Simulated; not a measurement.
The system is BiTeBr.

```
Bi Te Br
1.0
     4.30963    0.00000    0.00000
    -2.15481    3.73224    0.00000
     0.00000    0.00000    6.80777
Bi Te Br
1 1 1
Cartesian
  0.0000 0.0000 0.0419
  0.0000 2.4882 1.7764
  2.1548 1.2441 4.9896
```

The cell is a database's computed one.

Base run:

* Program: an electronic-structure code
* Functional: LDA
* Potentials or basis: built-in PAW
* Cutoff: 420 eV
* Density cutoff: 1680 eV
* k mesh: 7 × 7 × 4
* Occupations: fermi-dirac, width 0.05 eV
* Spin: no spin polarisation

Its results: band gap on the k mesh 1.15 eV, direct; pressure -2.3 GPa; largest force 0.181 eV/Å.

Q: The run is repeated on the same cell with these changes: functional from LDA to r2SCAN; cutoff from 420 eV to 500 eV; density cutoff from 1680 eV to 2000 eV. What comes out?

A: Band gap on the k mesh 1.57 eV, direct; pressure 0.1 GPa; largest force 0.046 eV/Å.

r2SCAN gives the wider gap, since meta-GGAs in the generalised Kohn-Sham scheme recover part of the derivative discontinuity.

Caveats: spin-orbit coupling is left out, which as a rule narrows the gap of such compounds by several tenths of an eV; the PAW data sets come from PBE, with cores solved anew for the run's functional, which leaves a small shift of forces and pressure.

A k mesh can miss the band edges.

Not every run made on this cell is shown here.

Wall time of the runs with 3 atoms in the input: LDA band structure, 22 s on one thread of Intel Xeon at 2.3 GHz; r2SCAN band structure, 46 s on 2 threads of Arm Neoverse V1. This isn't a like-for-like benchmark. The hosts were shared, so the times are rough. The program was a development build.
